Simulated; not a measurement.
ZnGeAs2 (I-42d) from a database of computed structures was relaxed with 4 functionals, cell and atoms free, the symmetry of the start kept (meshes: PBE 6×6×6, r2SCAN 6×6×6, PBEsol 6×6×6, LDA 6×6×6). Spin-unpolarised throughout; all numbers are computed.

The PBEsol result:
```yaml
crystal:
  lattice:
    - [-2.82726, 2.82726, 5.59384]
    - [2.82726, -2.82726, 5.59384]
    - [2.82726, 2.82726, -5.59384]
  atoms:
    - { symbol: Zn, position: [0.00000, 0.00000, 0.00000] }
    - { symbol: Zn, position: [0.75000, 0.25000, 0.50000] }
    - { symbol: Ge, position: [0.50000, 0.50000, 0.00000] }
    - { symbol: Ge, position: [0.25000, 0.75000, 0.50000] }
    - { symbol: As, position: [0.62629, 0.62500, 0.50129] }
    - { symbol: As, position: [0.37500, 0.87629, 0.00129] }
    - { symbol: As, position: [0.87500, 0.37371, 0.99871] }
    - { symbol: As, position: [0.12371, 0.12500, 0.49871] }
```

It is tetragonal, I-42d (No. 122); conventional cell a = 5.655 Å, c = 11.188 Å, 22.36 Å³ an atom. Around Zn lie 4 As at 2.44 Å; around Ge lie 4 As at 2.44 Å; around As lie 2 Zn at 2.44 Å and 2 Ge at 2.44 Å.

**Question.** Order the functionals by the relaxed volume, smallest first.
A. r2SCAN
B. PBEsol
C. LDA
D. PBE

**Answer.** C (21.69 Å³/atom), B (22.36 Å³/atom), A (22.53 Å³/atom), D (23.45 Å³/atom).

**Question.** How does the cell change with LDA?

**Answer.** a = 5.595 Å, c = 11.086 Å; the volume differs by -3.0 % from PBEsol's. Zn is surrounded by 4 As at 2.41 Å; Ge is surrounded by 4 As at 2.42 Å; As is surrounded by 2 Zn at 2.41 Å and 2 Ge at 2.42 Å.

**Question.** How does the cell change with r2SCAN?

**Answer.** a = 5.673 Å, c = 11.201 Å; the volume differs by +0.8 % from PBEsol's. Around Zn lie 4 As at 2.45 Å; around Ge lie 4 As at 2.44 Å; around As lie 2 Ge at 2.44 Å and 2 Zn at 2.45 Å.

**Question.** Held at the r2SCAN cell, what mean stress do LDA and PBE find, and does its sign point to their own minimum?

**Answer.** Yes. LDA -2.44 GPa, and its relaxed volume is -3.7 % from r2SCAN's; PBE +2.68 GPa, and its relaxed volume is +4.1 % from r2SCAN's. Compression counts positive, so a positive stress asks for a larger cell.

Wall time of the runs with 8 atoms in the input: LDA single point, 17 s; PBE band structure, 36 s; PBE relaxation, 50 s; LDA relaxation, 51 s; PBEsol relaxation, 59 s; r2SCAN relaxation, 2 min. They ran on 2 threads of AMD EPYC 7R13 (Zen 3). Launch command: `dft run input.yaml --threads 2 --pin off --max-ram 29491MiB --backend cpu --events-out ev --progress --plain --runs-dir out`. Each time covers all that its run computed. The hosts were shared, and the program was a development build.
